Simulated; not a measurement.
**Field gradients along an isostructural series (R-3)**

The numbers come from a DFT calculation (PBE, plane waves and PAW, scalar-relativistic, 420 eV cutoff). The cells come from the COD, with the atoms relaxed (PBE, cell held). Calculated pressures reach 2 GPa in size in them. Spin–orbit coupling is left out, which moves gradients at and beside heavy atoms (Cs, Tl) by some per cent and at some sites by far more. All compounds take space group R-3 with the same Wyckoff sites and nearly the same cell shape, and differ in the element M (K, Tl, Cs). Sites are named by their Wyckoff letter. V_zz in 10²¹ V/m².

```
 M    compound        source  cell edges (Å)  first shell of Ti on b  Ti on b: V_zz (η)  I on f: V_zz (η)  M on c: V_zz (η)
 K   K2TiI6O18  COD, relaxed  11.270, 11.351           6 O at 1.96 Å                  ?                 ?                 ?
Tl  TiTl2I6O18  COD, relaxed  11.417, 11.395           6 O at 1.96 Å       -0.81 (0.00)      -51.1 (0.32)       3.14 (0.00)
Cs  Cs2TiI6O18  COD, relaxed  11.673, 11.640           6 O at 1.96 Å       -0.33 (0.00)      -50.9 (0.33)       3.79 (0.00)
```

Question: Estimate the values withheld for K2TiI6O18.

Answer: Ti on b: -0.70 (0.00); I on f: -51.7 (0.32); K on c: 1.15 (0.00).

Cost: 3 timed runs behind this (inputs of 27 atoms) took 87 s to 2.4 min of wall time each, on 1 to 2 threads of various Arm Neoverse and Intel Xeon processors. Launch command of the longest: `dft run input.yaml --threads 1 --pin off --max-ram 3072MiB --backend cpu --events-out ev --progress --plain --runs-dir out`. The hosts were shared, and the program was a development build.
